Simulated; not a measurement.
Runs of the program on ZrC. The structure is cubic, space group Fm-3m (No. 225). The conventional cell has a = 4.730 Å, b = 4.730 Å, c = 4.730 Å, α = 90.00°, β = 90.00°, γ = 90.00°. Zr (site symmetry m-3m) is surrounded by 6 C at 2.37 Å. C (site symmetry m-3m) is surrounded by 6 Zr at 2.37 Å.

```tsv
task	level	cell	cutoff (eV)	basis error allowed	pressure (GPa)	V0 of scaled cells (Å³/atom)	B0 (GPa)
equation of state	PBEsol	as given	-	0.0005 eV/atom	-	(a)	236
single point	PBEsol	atoms moved at random, drawn with an rms of 0.05 Å	261	0.001 eV/atom	-8.3	-	-
equation of state	LDA	as given	-	0.001 eV/atom	-	12.50	247
equation of state	r2SCAN	as given	-	0.001 eV/atom	-	(b)	229
band structure	LDA	as given	253	0.001 eV/atom	-12.4	-	-
```

Alike in all rows: potentials or basis all-electron LAPW, scalar-relativistic; no spin polarisation; k mesh 10 × 10 × 10; smearing fermi-dirac 0.05 eV.

Estimate the missing entries.

(a) 12.73; (b) 13.08.

Runs at the PBE level aren't shown here.

Cost: 5 timed runs behind this (inputs of 2 atoms) took 9.5 s to 1.8 min of wall time each (median 65 s), on one thread of various AMD EPYC and Intel Xeon processors. The hosts were shared, and the program was a development build.
